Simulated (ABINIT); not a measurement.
# Li3BrO (Pm-3m) in ABINIT: convergence with tolvrs

Aim: find how far tolvrs must go before the results for Li3BrO settle, at PBE. This setting moves, with any that are tied to it; all else stays.

Program: ABINIT 10.8.3 (patched build). These are calculated values, not measurements. Logs are shortened: lines on timing, memory, paths and dates and some standing lists are left out, and cuts for length are marked. The log counts tension as positive stress, the text compression.

### Step 1. Starting point

It takes space group Pm-3m (No. 221, cubic). The conventional cell has a = 4.056 Å, b = 4.056 Å, c = 4.056 Å, α = 90.00°, β = 90.00°, γ = 90.00°. Br (site symmetry m-3m) is surrounded by 12 Li at 2.87 Å. Around O (site symmetry m-3m) lie 6 Li at 2.03 Å. Li (site symmetry 4/mmm) is surrounded by 2 O at 2.03 Å.

### Step 2. With tolvrs 0.01

File run.abi:

```
# Pseudopotentials
pp_dirpath "./"
pseudos "Br.GGA_PBE-JTH.xml, O.GGA_PBE-JTH.xml, Li.GGA_PBE-JTH.xml"

# Structure
acell 3*1.0
rprim
     7.6647291615     0.0000000000     0.0000000000
     0.0000000000     7.6647291615     0.0000000000
     0.0000000000     0.0000000000     7.6647291615
ntypat 3
znucl 35 8 3
natom 5
typat 1 2 3 3 3
xred
     0.5000000000     0.5000000000     0.5000000000
     0.0000000000     0.0000000000     0.0000000000
     0.0000000000     0.0000000000     0.5000000000
     0.0000000000     0.5000000000     0.0000000000
     0.5000000000     0.0000000000     0.0000000000

# Plane-wave basis
ecut 23.0
pawecutdg 45.0
pawxcdev 0

# k points
kptopt 1
ngkpt 7 7 7
nshiftk 1
shiftk 0.0 0.0 0.0

# Exchange and correlation
ixc 11

# Bands and occupations
nband 15
occopt 7
tsmear 0.00183747

# SCF cycle
nstep 100
tolvrs 0.01

# Output
iomode 3
prtwf 0
prtden 0
prteig 0
prtebands 0
enunit 1
```

Potentials or basis: JTH PAW PBE v2.0.

On the command line:

```
abinit run.abi > log 2>&1
```

It took 15 s on 1 thread of Arm Neoverse V2, shared host; peak memory 0.12 GiB.

The run converged. Its results:

```
Free energy                                           : -1429.9126 eV
Pressure                                              : -3.3 GPa
Band gap on the k mesh                                : 4.10 eV, indirect (least direct gap 4.46 eV)
Valence electrons inside the program's atomic spheres : Br 4.98; O 4.54; Li 2.07
```

### Step 3. With tolvrs 0.001

run.abi: that of step 2 with these lines changed.

```diff
@@ -42,3 +42,3 @@
 nstep 100
-tolvrs 0.01
+tolvrs 0.001
```

Potentials or basis: JTH PAW PBE v2.0.

On the command line:

```
abinit run.abi > log 2>&1
```

It took 14 s on 1 thread of Arm Neoverse V2, shared host; peak memory 0.12 GiB.

It converged, with:

```yaml
Free_energy: -1429.9126 eV
Pressure: -3.3 GPa
Band_gap_on_the_k_mesh: 4.10 eV, indirect (least direct gap 4.46 eV)
Valence_electrons_inside_the_program's_atomic_spheres: Br 4.98; O 4.54; Li 2.07
```

### Step 4. With tolvrs 0.0001

run.abi: that of step 3 with these lines changed.

```diff
@@ -42,3 +42,3 @@
 nstep 100
-tolvrs 0.001
+tolvrs 0.0001
```

On the command line:

```
abinit run.abi > log 2>&1
```

Run time: 18 s. Hardware: 1 thread of Arm Neoverse V2, shared host; peak memory 0.12 GiB.

It converged, with:

```yaml
Free_energy: -1429.9128 eV
Pressure: -2.6 GPa
Band_gap_on_the_k_mesh: 4.09 eV, indirect (least direct gap 4.46 eV)
Valence_electrons_inside_the_program's_atomic_spheres: Br 4.98; O 4.53; Li 2.07
```

### Step 5. With tolvrs 1e-05

run.abi: that of step 4 with these lines changed.

```diff
@@ -42,3 +42,3 @@
 nstep 100
-tolvrs 0.0001
+tolvrs 1.0e-5
```

On the command line:

```
abinit run.abi > log 2>&1
```

It took 20 s on 1 thread of Arm Neoverse V2, shared host; peak memory 0.12 GiB.

It converged, with:

```yaml
Free_energy: -1429.9128 eV
Pressure: -2.5 GPa
Band_gap_on_the_k_mesh: 4.09 eV, indirect (least direct gap 4.46 eV)
Valence_electrons_inside_the_program's_atomic_spheres: Br 4.98; O 4.53; Li 2.07
```

### Step 6. With tolvrs 1e-06

run.abi: that of step 5 with these lines changed.

```diff
@@ -42,3 +42,3 @@
 nstep 100
-tolvrs 1.0e-5
+tolvrs 1.0e-6
```

Potentials or basis: JTH PAW PBE v2.0.

On the command line:

```
abinit run.abi > log 2>&1
```

Wall time 20 s (1 thread of Arm Neoverse V2, shared host); peak memory 0.12 GiB.

It converged, with:

| Item | Value |
| --- | --- |
| Free energy | -1429.9128 eV |
| Pressure | -2.5 GPa |
| Band gap on the k mesh | 4.09 eV, indirect (least direct gap 4.46 eV) |
| Valence electrons inside the program's atomic spheres | Br 4.98; O 4.53; Li 2.07 |

### Step 7. With tolvrs 1e-08

run.abi: that of step 6 with these lines changed.

```diff
@@ -42,3 +42,3 @@
 nstep 100
-tolvrs 1.0e-6
+tolvrs 1.0e-8
```

On the command line:

```
abinit run.abi > log 2>&1
```

Run time: 23 s. Hardware: 1 thread of Arm Neoverse V2, shared host; peak memory 0.12 GiB.

The run converged. Its results:

- Free energy: -1429.9128 eV
- Pressure: -2.5 GPa
- Band gap on the k mesh: 4.09 eV, indirect (least direct gap 4.46 eV)
- Valence electrons inside the program's atomic spheres: Br 4.98; O 4.53; Li 2.07

### Step 8. With tolvrs 1e-10

run.abi: that of step 7 with these lines changed.

```diff
@@ -42,3 +42,3 @@
 nstep 100
-tolvrs 1.0e-8
+tolvrs 1.0e-10
```

On the command line:

```
abinit run.abi > log 2>&1
```

Run time: 27 s. Hardware: 1 thread of Arm Neoverse V2, shared host; peak memory 0.12 GiB.

The run converged. Its results:

* Free energy: -1429.9128 eV
* Pressure: -2.5 GPa
* Band gap on the k mesh: 4.09 eV, indirect (least direct gap 4.46 eV)
* Valence electrons inside the program's atomic spheres: Br 4.98; O 4.53; Li 2.07

### Step 9. With tolvrs 1e-13

run.abi: that of step 8 with these lines changed.

```diff
@@ -42,3 +42,3 @@
 nstep 100
-tolvrs 1.0e-10
+tolvrs 1.0e-13
```

Potentials or basis: JTH PAW PBE v2.0.

On the command line:

```
abinit run.abi > log 2>&1
```

run.abo:

```text
.Version 10.8.3 of ABINIT
 Symmetries : space group Pm -3 m (#221); Bravais cP (primitive cubic)
================================================================================
 Values of the parameters that define the memory need of the present run
     intxc =       0    ionmov =       0      iscf =      17    lmnmax =       9
     lnmax =       5     mgfft =      36  mpssoang =       2    mqgrid =    3001
     natom =       5  nloc_mem =       2    nspden =       1   nspinor =       1
    nsppol =       1      nsym =      48    n1xccc =       1    ntypat =       3
    occopt =       7   xclevel =       2
       mpw =        2397          nfft =       46656          nkpt =          20
 PAW method is used; the additional fine FFT grid is defined by:
   mgfftf=        48    nfftf =    110592
================================================================================
================================================================================

--------------------------------------------------------------------------------
------------- Echo of variables that govern the present computation ------------
--------------------------------------------------------------------------------
 -outvars: echo values of preprocessed input variables --------
            acell      1.0000000000E+00  1.0000000000E+00  1.0000000000E+00 Bohr
              amu      7.99040000E+01  1.59994000E+01  6.94100000E+00
             ecut      2.30000000E+01 Hartree
           enunit           1
              ixc          11
         kptrlatt        7    0    0      0    7    0      0    0    7
          kptrlen      5.36531041E+01
            natom           5
            nband          15
            ngfft          36      36      36
          ngfftdg          48      48      48
             nkpt          20
            nstep         100
             nsym          48
           ntypat           3
           occopt           7
        pawecutdg      4.50000000E+01 Hartree
[... 241 lines left out ...]
xc_dc               : -1.13531380560744E+01
PAW spherical_terms :  1.48069889372758E+00
internal            : -5.25483244261048E+01
'-kT*entropy'       : -4.08040818521272E-18
total_energy_dc     : -5.25483244261048E+01
total_energy_dc_eV  : -1.42991275253786E+03
...

--- !EnergyTermsWithPAWCore
iteration_state     : {dtset: 1, }
comment             : 'Components of total free energy, including PAW core contributions'
Total energy        : -2.70453206144914E+03
Total energy DC     : -2.70453206146352E+03
Total energy (eV)   : -7.35940665387319E+04
Total energy DC (eV): -7.35940665391231E+04
...

 Cartesian components of stress tensor (hartree/bohr^3)
  sigma(1 1)=  8.52463991E-05  sigma(3 2)=  0.00000000E+00
  sigma(2 2)=  8.52463991E-05  sigma(3 1)=  0.00000000E+00
  sigma(3 3)=  8.52463991E-05  sigma(2 1)=  0.00000000E+00

-Cartesian components of stress tensor (GPa)         [Pressure= -2.5080E+00 GPa]
- sigma(1 1)=  2.50803565E+00  sigma(3 2)=  0.00000000E+00
- sigma(2 2)=  2.50803565E+00  sigma(3 1)=  0.00000000E+00
- sigma(3 3)=  2.50803565E+00  sigma(2 1)=  0.00000000E+00

== END DATASET(S) ==============================================================
================================================================================

 -outvars: echo values of variables after computation  --------
            acell      1.0000000000E+00  1.0000000000E+00  1.0000000000E+00 Bohr
           etotal     -5.2548324426E+01
            fcart     -0.0000000000E+00 -0.0000000000E+00 -0.0000000000E+00
                      -0.0000000000E+00 -0.0000000000E+00 -0.0000000000E+00
                      -0.0000000000E+00 -0.0000000000E+00 -0.0000000000E+00
                      -0.0000000000E+00 -0.0000000000E+00 -0.0000000000E+00
                      -0.0000000000E+00 -0.0000000000E+00 -0.0000000000E+00
            rprim      7.6647291615E+00  0.0000000000E+00  0.0000000000E+00
                       0.0000000000E+00  7.6647291615E+00  0.0000000000E+00
                       0.0000000000E+00  0.0000000000E+00  7.6647291615E+00
           strten      8.5246399082E-05  8.5246399082E-05  8.5246399082E-05
                       0.0000000000E+00  0.0000000000E+00  0.0000000000E+00
           xangst      2.0279999986E+00  2.0279999986E+00  2.0279999986E+00
                       0.0000000000E+00  0.0000000000E+00  0.0000000000E+00
                       0.0000000000E+00  0.0000000000E+00  2.0279999986E+00
                       0.0000000000E+00  2.0279999986E+00  0.0000000000E+00
                       2.0279999986E+00  0.0000000000E+00  0.0000000000E+00
             xred      5.0000000000E-01  5.0000000000E-01  5.0000000000E-01
                       0.0000000000E+00  0.0000000000E+00  0.0000000000E+00
                       0.0000000000E+00  0.0000000000E+00  5.0000000000E-01
                       0.0000000000E+00  5.0000000000E-01  0.0000000000E+00
                       5.0000000000E-01  0.0000000000E+00  0.0000000000E+00
 Calculation completed.
```

It took 32 s on 1 thread of Arm Neoverse V2, shared host; peak memory 0.12 GiB.

What came out:

```
Free energy                                           : -1429.9128 eV
Pressure                                              : -2.5 GPa
Band gap on the k mesh                                : 4.09 eV, indirect (least direct gap 4.46 eV)
Valence electrons inside the program's atomic spheres : Br 4.98; O 4.53; Li 2.07
```

### Step 10. Result

```tsv
tolvrs	energy less the tightest run, at zero smearing (meV/atom)	pressure (GPa)	gap on the mesh (eV)	SCF cycles	CPU time (s)	peak memory (GiB)
0.01	0.03	-3.34	4.095	6	15	0.12
0.001	0.03	-3.34	4.095	6	14	0.12
0.0001	0.00	-2.59	4.092	8	18	0.12
1e-05	0.00	-2.52	4.091	9	20	0.12
1e-06	0.00	-2.52	4.091	9	20	0.12
1e-08	0.00	-2.51	4.090	11	23	0.12
1e-10	0.00	-2.51	4.090	13	27	0.12
1e-13	0.00	-2.51	4.090	16	32	0.12
```

Against the tightest run, the energy stays within 1 meV/atom from 0.01 on; the pressure stays within 0.1 GPa from 0.0001 on; the gap on the mesh stays within 0.01 eV from 0.01 on. The tightest run that finished is the yardstick and may itself not be fully converged.

Caveats: an odd mesh through Γ misses points on the zone boundary, where band edges often lie.
